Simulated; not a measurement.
Stability checks on a candidate for HfH2

It was relaxed at this level from a cell as deposited in COD.

Computed with DFT PBE, scalar-relativistic, plane waves, PAW. Settings of the last relaxation (3-atom cell): 420 eV, 18×18×18 k points, Gaussian smearing of 0.10 eV, no spin polarisation.

```yaml
crystal:
  lattice:
    - [-1.74689, 1.74689, 2.15092]
    - [1.74689, -1.74689, 2.15092]
    - [1.74689, 1.74689, -2.15092]
  atoms:
    - { symbol: Hf, position: [0.00000, 0.00000, 0.00000] }
    - { symbol: H, position: [0.75000, 0.25000, 0.50000] }
    - { symbol: H, position: [0.25000, 0.75000, 0.50000] }
```

Energies over the elements count from the elements' standard structures at the same level (H₂ as a molecule), with no fitted energy shifts.

**Question.** These tests were run: energy against the elements; random kick, then relaxation without symmetry; phonons at Γ. What do they show?

**Answer.**

| test | result |
| --- | --- |
| energy against the elements | −0.47 eV/atom |
| random kick, then relaxation without symmetry | returns |
| phonons at Γ | lowest optical mode 1025 cm⁻¹ |

It fails none of these tests. Competing phases weren't compared here. Phonons away from Γ weren't computed.

These runs have no spin–orbit coupling, which can matter for Hf. With hydrogen, zero-point motion can shift formation energies by some tens of meV/atom. The kick test ran on a coarse mesh. The run for the phonons used an 18×18×18 k mesh and Fermi–Dirac smearing of 0.15 eV.

Wall-clock times, where recorded: PBE single point (3 atoms), 1.9 s; PBE cell relaxation (3 atoms), 59 s; PBE phonon run, 2.9 min. They ran on one thread of Intel Xeon Platinum 8259CL (Skylake/Cascade Lake). Launch command: `dft run input.yaml --threads 1 --pin off --max-ram 2560MiB --backend cpu --events-out ev --progress --plain --runs-dir out`. The times give a sense of scale, and aren't a controlled comparison. The hosts were shared with other jobs. The program was a development build.
